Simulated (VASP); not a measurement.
# HfTeSe under changes of volume

One of the cells (30.070 Å³/atom); the others are scaled copies at fixed shape and fractional positions:

```
CELL_PARAMETERS angstrom
3.90974 0.00000 0.00000
-1.95487 3.38593 0.00000
0.00000 0.00000 6.81441
ATOMIC_POSITIONS crystal
Hf 0.00000 0.00000 0.98177
Te 0.66667 0.33333 0.25072
Se 0.33333 0.66667 0.76752
```

The cell comes from a database or a generator and needn't be the stable form of this composition.

```yaml
Program: VASP 6.6.1
Functional: PBEsol
Potentials_or_basis: VASP PAW PBE potentials, release 64 (Hf_pv, Te, Se)
Cutoff: 520 eV
k_mesh: 8 × 8 × 4
Occupations: fermi-dirac, width 0.05 eV
Spin: no spin polarisation
```

```csv
volume (Å³/atom),energy over the lowest point (meV/atom),pressure (GPa),largest force (eV/Å)
27.712,?,?,?
28.301,0.10,0.8,0.552
28.891,0.00,-0.7,0.295
30.070,14.60,-3.2,0.254
30.660,28.33,-4.3,0.436
31.249,45.78,-5.2,0.606
```

Task: What does the run at 27.712 Å³/atom give?

Result: Energy over the lowest point 5.92 meV/atom; pressure 2.4 GPa; largest force 0.825 eV/Å.

Worked out: A Birch-Murnaghan fit of order 3 (a polynomial in V^(-2/3)) to the other rows has its minimum at 28.60 Å³/atom with B0 = V·E''(V) = 71 GPa and B' = 4.1 at fixed shape and positions, which overstates the stiffness. It gives 5.85 meV/atom at 27.712 Å³/atom, against the run's 5.92, and -dE/dV = 2.4 GPa, against 2.4.

Energies are extrapolated to zero smearing.

Caveats: the PAW data sets were made with another functional, which shifts forces and pressure a little; this functional lacks dispersion, which binds the layers, so the pressure and a relaxed spacing across them are unreliable.

Timing: 5 timed runs behind this (PBEsol equation of state; inputs of 3 atoms) needed 29 to 47 s of wall time each (median 41 s), on one MPI rank of Intel Xeon Platinum 8488C (Sapphire Rapids). Launch command: `mpirun -np 1 vasp_std > vasp.out`. The hosts were shared with other jobs, which can slow a run.
